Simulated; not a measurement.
What moves the field gradients of Li2SnH10O8?

Cell of run 1: a measured structure from the Crystallography Open Database (COD), ions relaxed with PBE at fixed cell.

Space group P2_1/c (No. 14); a = 6.1028, b = 10.4708, c = 6.0003 Å, β = 118.25°.

| site | Wyckoff | site symmetry | x | y | z |
| --- | --- | --- | --- | --- | --- |
| Li | 4e | 1 | 0.8261 | 0.5649 | 0.1563 |
| Sn | 2b | -1 | 0.5000 | 0.5000 | 0.5000 |
| H7 | 4e | 1 | 0.4307 | 0.6233 | 0.1096 |
| H11 | 4e | 1 | 0.3469 | 0.2914 | 0.2124 |
| H15 | 4e | 1 | 0.1975 | 0.6960 | 0.3698 |
| H19 | 4e | 1 | 0.8565 | 0.3746 | 0.3490 |
| H23 | 4e | 1 | 0.0222 | 0.3681 | 0.1953 |
| O27 | 4e | 1 | 0.5874 | 0.6168 | 0.2708 |
| O31 | 4e | 1 | 0.2838 | 0.3803 | 0.1905 |
| O35 | 4e | 1 | 0.1731 | 0.6056 | 0.3997 |
| O39 | 4e | 1 | 0.8479 | 0.3697 | 0.1764 |

One atom of each set is listed.

All runs are DFT with the program (plane waves and PAW, scalar-relativistic unless spin–orbit coupling is named, Γ-centred meshes, Fermi–Dirac smearing where given) in this cell.

Run 1: PBE, atoms relaxed; 420 eV, 4×2×4 k-points, smearing 0.02 eV.
Run 2: r2SCAN, at the relaxed atoms; 500 eV, 4×2×4 k-points, smearing 0.02 eV.
Run 3: PBE with spin–orbit coupling, at the relaxed atoms; 420 eV, 4×2×4 k-points, smearing 0.02 eV.

(1) What does each run give, and what moves the gradients most?

Answers

(1) 

```
run   Sn V_zz (η)  O27 V_zz (η)  O31 V_zz (η)  O35 V_zz (η)   O39 V_zz (η)
  1  -3.82 (0.94)  -9.56 (0.90)   9.96 (0.75)   9.67 (0.83)   -9.92 (0.97)
  2  -3.74 (0.83)  -9.67 (0.96)  10.29 (0.72)  10.02 (0.80)  -10.33 (0.96)
  3  -3.81 (0.94)  -9.57 (0.90)   9.96 (0.75)   9.67 (0.83)   -9.92 (0.97)
```

V_zz in 10²¹ V/m²; 5 of the 11 sets of like atoms are followed. Against run 1, the gradient tensors on these sites move by at most 0.45 in run 2 (O27), 0.01 in run 3. Taken one at a time, the functional (r2SCAN with its higher cutoff) moves the tensors on these sites by up to 0.45 (largest principal value of the change, on O27), spin–orbit coupling by 0.01.

With these PAW files V_zz is typically within 2 to 3 % of all-electron values, but misses above 10 % occur on Sn. In run 2 the atoms aren't at the calculated equilibrium (largest force 0.48 eV/Å).

Cost: 3 timed runs behind this (inputs of 42 atoms) needed 78 s to 6 min of wall time each, on one thread of Intel Xeon 6975P-C (Granite Rapids). Launch command: `dft run input.yaml --threads 1 --pin off --max-ram 3072MiB --backend cpu --events-out ev --progress --plain --runs-dir out`. The hosts were shared, and the program was a development build.
